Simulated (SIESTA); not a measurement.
Crystal: HgS.

```
Hg S
1.0
     0.00000    2.92585    2.92585
     2.92585    0.00000    2.92585
     2.92585    2.92585    0.00000
Hg S
1 1
Direct
  0.00000 0.00000 0.00000
  0.75000 0.75000 0.75000
```

Measurements of this composition are mostly on another form, of space group No. 152.

* Program: SIESTA 5.4.2
* Task: relaxation of cell and atoms
* Functional: BLYP
* Potentials or basis: PseudoDojo 0.4 standard (PBE files)
* Basis: DZP (energy shift 0.002 Ry)
* Grid cutoff: 800 Ry
* Energy shift: 0.002 Ry
* k mesh: 8 × 8 × 8
* Occupations: fermi-dirac, width 0.05 eV
* Spin: no spin polarisation

At the start: pressure 10.1 GPa; volume 25.05 Å³/atom.

Task: How do energy, volume and symmetry change on relaxing?

Result: Over 5 steps the energy falls by 114.4 meV/atom and the volume is 29.25 Å³/atom (+16.8 %); space group F-43m (No. 216, to 0.05 Å).

The path:
```csv
step,energy change (eV),largest force (eV/Å),pressure (GPa),volume (Å³)
1,0.0000,0.0000,10.07,50.09
2,-0.0237,0.0000,9.39,50.48
3,-0.2215,0.0000,1.44,56.81
4,-0.2286,0.0000,0.11,58.35
5,-0.2287,0.0000,0.00,58.50
```

Final structure:
```cif
data_structure
_symmetry_space_group_name_H-M 'P 1'
_symmetry_Int_Tables_number 1
_cell_length_a 4.3573
_cell_length_b 4.3573
_cell_length_c 4.3573
_cell_angle_alpha 60.000
_cell_angle_beta 60.000
_cell_angle_gamma 60.000
_cell_volume 58.50
loop_
_atom_site_label
_atom_site_type_symbol
_atom_site_fract_x
_atom_site_fract_y
_atom_site_fract_z
_atom_site_occupancy
Hg1 Hg 0.00000 0.00000 0.00000 1
S1 S 0.75000 0.75000 0.75000 1
```

Caveat: semicore shells carry a single zeta, which can move pressures by several GPa and volumes by a few percent; the volume moved by over 15 %; the potentials were made for another functional, which shifts forces and pressure; the volume moved by +17 % from the deposited cell, more than functionals usually miss; the basis of atomic orbitals isn't converged, which shifts pressures, moduli and gaps.

Run time: the BLYP cell relaxation behind this (2 atoms in its input) took 70 s of wall time on one thread of Arm Neoverse V1. Command: `siesta HgS.fdf > HgS.out 2>&1`. The host was shared, so the time is rough.
